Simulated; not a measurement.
A crystal relaxed with r2SCAN in a PAW code has space group P4/mmm (No. 123) and a = 2.987 Å, c = 8.439 Å.

```tsv
atom	site	x	y	z
Mg	2h	0.5000	0.5000	0.7505
Mg	1b	0.0000	0.0000	0.5000
Zn	1a	0.0000	0.0000	0.0000
Xx	2g	0.0000	0.0000	0.2524
Xx	1c	0.5000	0.5000	0.0000
Xx	1d	0.5000	0.5000	0.5000
```

With r2SCAN the valence top lies at X and the conduction bottom at Γ, 3.37 eV higher; the smallest vertical gap, at Γ, is 4.40 eV. With HSE06 the valence top lies at X–R (0.89 of the way from X) and the conduction bottom at Γ, 4.53 eV higher; the smallest vertical gap, at Γ, is 5.38 eV. With PBE0 the valence top lies at R and the conduction bottom at Γ, 5.26 eV higher; the smallest vertical gap, at Γ, is 6.11 eV. Meshes: r2SCAN 8×8×4, HSE06 6×6×2, PBE0 6×6×2. r2SCAN's ε∞ is 3.4 along x and y, 3.3 along z.

Q: Which element is Xx?
A. O
B. S
C. Te
D. Se

A: A. Xx is O: an 8-atom cell of Mg₃ZnO₄ (P4/mmm) from a materials database. Mg has 6 O at 2.11 Å; Mg has 6 O at 2.09–2.11 Å; Zn has 6 O at 2.11–2.13 Å; O has 5 Mg at 2.09–2.11 Å and 1 Zn at 2.13 Å; O has 2 Mg at 2.11 Å and 4 Zn at 2.11 Å; O has 6 Mg at 2.11 Å.

No spin polarisation and no zero-point or thermal motion.

Where an edge lies off the special points, it is a point of the mesh or the k point where a search put PBE's edge or least direct gap, reused for the other functionals, whose own edges may lie a little apart.

The meshes of the hybrids are coarse, so their gaps aren't converged to the digits shown.

Time and hardware: 7 timed runs behind this (inputs of 8 atoms) took 8.8 s to 3.8 min of wall time each (median 45 s), on 4 threads of AMD EPYC (Zen 3). For example: PBE band structure, 8.8 s; r2SCAN single point, 13 s; PBE relaxation, 19 s; r2SCAN relaxation, 45 s; PBE0 single point, 3.2 min; HSE06 single point, 3.5 min. This isn't a like-for-like benchmark. The hosts were shared with other jobs. The program was a development build.
